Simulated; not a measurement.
Write the native input for the program that does the following.

```
Task                : single point
Functional          : PBEsol
Potentials or basis : built-in PAW
Cutoff              : 420 eV (not typed: the program's choice for these potentials)
k mesh              : 10 × 10 × 10
Occupations         : fermi-dirac, width 0.05 eV
Spin                : collinear spin, ferrimagnetic start
Starting moments    : [7.0, 0.0, 0.0, -1.5, 3.0] μB
```

The system is EuFe2As2.

```
Eu As Fe
1.0
    -1.95310    1.95310    6.06235
     1.95310   -1.95310    6.06235
     1.95310    1.95310   -6.06235
Eu As Fe
1 2 2
Direct
  0.00000 0.00000 0.00000
  0.63750 0.63750 0.00000
  0.36250 0.36250 0.00000
  0.75000 0.25000 0.50000
  0.25000 0.75000 0.50000
```

These files were run (other wordings do the same):

input.yaml

```yaml
crystal:
  lattice:
    - [-1.9531, 1.9531, 6.06235]
    - [1.9531, -1.9531, 6.06235]
    - [1.9531, 1.9531, -6.06235]
  atoms:
    - { symbol: Eu, position: [0.0, 0.0, 0.0], spin: 7.0 }
    - { symbol: As, position: [0.6375, 0.6375, 0.0] }
    - { symbol: As, position: [0.3625, 0.3625, 0.0] }
    - { symbol: Fe, position: [0.75, 0.25, 0.5], spin: -1.5 }
    - { symbol: Fe, position: [0.25, 0.75, 0.5], spin: 3.0 }
hamiltonian:
  xc: pbesol
  pseudopotentials: { kind: paw }
magnetization:
  spin_polarized: true
kpoints:
  mp_grid: { grid: [10, 10, 10] }
scf:
  occupations: { method: fermi_dirac, width: 0.05 }
output:
  forces: true
  stress: true
  eigenvalues: true
```

Potentials or basis: built-in PAW.

Run with:

```console
$ dft run input.yaml --threads 2 --pin off --max-ram 5632MiB --backend cpu --events-out ev --progress --plain --runs-dir out
```

Results of the run:

```
Pressure               : -8.1 GPa
Largest force          : 0.827 eV/Å
Band gap on the k mesh : none (metal or under the smearing width)
Net moment             : 7.00 μB per cell
Absolute moment        : 10.46 μB per cell
Site moments           : Eu +6.77; As -0.02; Fe -1.54, +1.58 μB
```

Caveat: spin-orbit coupling is left out, which moves the levels of the heavy elements; without U or exact exchange the f levels are misplaced, which can close gaps and shift moments and volumes; the PAW data sets come from PBE, with cores solved anew for the run's functional, which leaves a small shift of forces and pressure.

Run time: 2.3 min on 2 threads of Arm Neoverse V1, with other jobs on the host, peak memory 0.94 GiB.
